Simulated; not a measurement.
A 12-atom cell of Li2O (Pnma) from a materials database was relaxed with 3 functionals in a plane-wave code, cell and atoms free, the symmetry of the start kept (meshes: PBE 6×8×4, r2SCAN 4×8×4, PBEsol 4×8×4). No spin polarisation and no zero-point or thermal motion.

The PBE result:
```yaml
crystal:
  lattice:
    - [5.11026, 0.00000, 0.00000]
    - [0.00000, 3.13172, 0.00000]
    - [0.00000, 0.00000, 5.90216]
  atoms:
    - { symbol: Li, position: [0.00797, 0.25000, 0.15585] }
    - { symbol: Li, position: [0.13981, 0.25000, 0.58109] }
    - { symbol: Li, position: [0.36019, 0.75000, 0.08109] }
    - { symbol: Li, position: [0.49203, 0.75000, 0.65585] }
    - { symbol: Li, position: [0.50797, 0.25000, 0.34415] }
    - { symbol: Li, position: [0.63981, 0.25000, 0.91891] }
    - { symbol: Li, position: [0.86019, 0.75000, 0.41891] }
    - { symbol: Li, position: [0.99203, 0.75000, 0.84415] }
    - { symbol: O, position: [0.24733, 0.75000, 0.40212] }
    - { symbol: O, position: [0.25267, 0.25000, 0.90212] }
    - { symbol: O, position: [0.74733, 0.75000, 0.09788] }
    - { symbol: O, position: [0.75267, 0.25000, 0.59788] }
```

Space group Pnma (No. 62), orthorhombic; conventional cell a = 5.110 Å, b = 3.132 Å, c = 5.902 Å, 7.87 Å³ an atom. Li has 3 O at 1.95–2.08 Å; Li has 4 O at 1.97–1.98 Å; O has 7 Li at 1.95–2.08 Å.

Problem. How does the cell change with PBEsol?

Solution. a = 5.062 Å, b = 3.092 Å, c = 5.826 Å; the volume differs by -3.5 % from PBE's. Li has 3 O at 1.95–2.08 Å; Li has 4 O at 1.94–1.96 Å; O has 7 Li at 1.94–2.08 Å.

Problem. How does the cell change with r2SCAN?

Solution. a = 5.054 Å, b = 3.090 Å, c = 5.812 Å; the volume differs by -3.9 % from PBE's. Around Li lie 3 O at 1.94–2.07 Å; around Li lie 4 O at 1.94–1.96 Å; around O lie 7 Li at 1.94–2.07 Å.

Problem. Held at the r2SCAN cell, what mean stress does PBE find, and does its sign point to its own minimum?

Solution. Yes. PBE +3.21 GPa, and its relaxed volume is +4.1 % from r2SCAN's. Compression counts positive, so a positive stress asks for a larger cell.

Wall-clock times with 12 atoms in the input: PBE relaxation, 15 s; PBE band structure, 19 s; r2SCAN relaxation, 39 s; PBEsol relaxation, 44 s. They ran on one NVIDIA H100 GPU, with 2 threads of AMD EPYC 7R13 (Zen 3). This isn't a like-for-like benchmark. The hosts were shared with other jobs. The program was a development build.
